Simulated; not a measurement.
# CrB4 (Immm): zero-pressure volume and bulk modulus with RPBE + D4

One table from this session's results is given with a row withheld; the runs are named, their logs left out.

Program: an electronic-structure code. Level of theory: DFT RPBE + D4, scalar-relativistic, plane waves, PAW. These are calculated values, not measurements.

2 further runs of the same task are left out: 1 that didn't finish, 1 set aside as unsound or not needed. Runs told in other sessions of the task aren't counted.

## The system as given

Symmetry: Immm, No. 71, orthorhombic system. The conventional cell has a = 2.859 Å, b = 4.761 Å, c = 5.495 Å, α = 90.00°, β = 90.00°, γ = 90.00°. Cr (site symmetry mmm) is surrounded by 12 B at 2.10 to 2.21 Å. B (site symmetry m) has 4 B at 1.73 to 1.86 Å and 3 Cr at 2.10 to 2.21 Å in its first shell of neighbours.

Coordinates:

```
Cr B
1.0
    -1.42972    2.38040    2.74727
     1.42972   -2.38040    2.74727
     1.42972    2.38040   -2.74727
Cr B
1 4
Direct
  0.00000 0.00000 0.00000
  0.85339 0.65777 0.19562
  0.14661 0.34223 0.80438
  0.53785 0.34223 0.19562
  0.46215 0.65777 0.80438
```

At PBE, an earlier run found -2.20 GPa for this cell of 7.480 Å³/atom (10×10×10 mesh), a metal on this mesh, no moment left.

The first run:

The input, input.yaml:

```yaml
crystal:
  lattice:
    - [-1.4297201046, 2.3803957518, 2.7472749757]
    - [1.4297201046, -2.3803957518, 2.7472749757]
    - [1.4297201046, 2.3803957518, -2.7472749757]
  atoms:
    - { symbol: Cr, position: [0.0, 0.0, 0.0], spin: 0.05 }
    - { symbol: B, position: [0.8533850912, 0.6577693018, 0.1956157894] }
    - { symbol: B, position: [0.1466149088, 0.3422306982, 0.8043842106] }
    - { symbol: B, position: [0.5378464876, 0.3422306982, 0.1956157894] }
    - { symbol: B, position: [0.4621535124, 0.6577693018, 0.8043842106] }
basis:
  ecutwfc: 420
  ecutrho_ratio: 4
kpoints:
  mp_grid: { grid: [10, 10, 10] }
hamiltonian:
  xc: rpbe
  dispersion: d4
scf:
  occupations: { method: gaussian, width: 0.05 }
output:
  forces: true
  stress: true
  eigenvalues: true
  populations: true
magnetization:
  spin_polarized: true
relax:
  f_tol: 0.02
  max_steps: 40
  cell: { stress_tol: 0.2, fix: [volume] }
checkpoint:
  read: start.run
  write: ck
  compress: false
  write_wavefunctions: false
  write_every: 100000
```

start.run holds the state of a PBE run on this cell.

Command:

```console
> dft run input.yaml --threads 4 --pin off --max-ram 8192MiB --backend cpu --events-out ev --progress --plain --runs-dir out
```

Among the steps run: At the given cell; Stepping to 6.798 Å³/atom; Stepping to 7.099 Å³/atom; Stepping to 7.103 Å³/atom; Volume × 0.98 of the new zero; Volume × 1.02 of the new zero; Volume × 0.96 of the new zero; Volume × 1.04 of the new zero.

One table of the session follows, with a row left open; its other results are not shown here.

It belongs to the step «Energy and pressure against volume». 

| volume (Å³/atom) | energy (meV/atom) | pressure (GPa) |
| --- | --- | --- |
| 6.819 | 11.15 | 13.01 |
| 6.961 | 2.69 | 6.20 |
| 7.103 | 0.00 | 0.01 |
| 7.245 | ? | ? |
| 7.388 | 9.78 | -10.66 |

**Question.** Estimate the row for volume (Å³/atom) = 7.245.

Worked estimate for «energy (meV/atom)». A straight line through the neighbours (7.103, 0.00) and (7.388, 9.78) gives 0.00 + (9.78 − 0.00) × (7.245 − 7.103) / (7.388 − 7.103) = 4.87; a parabola fitted to 3 rows on both sides gives 2.34.

The run gave: energy (meV/atom): 2.52; pressure (GPa): -5.59. In «energy (meV/atom)» the line misses by +2.35 and the parabola by -0.18.

Limits of these values: Warnings in the runs' records: seeded moment not kept.

Cost: 9 of the runs behind this (inputs of 5 atoms) took 12 to 22 s of wall time each (median 18 s), on 4 threads of Arm Neoverse V2. Among them: PBE fixed-volume relaxation, 16 s. The hosts were shared, so the times are rough. The program was a development build.
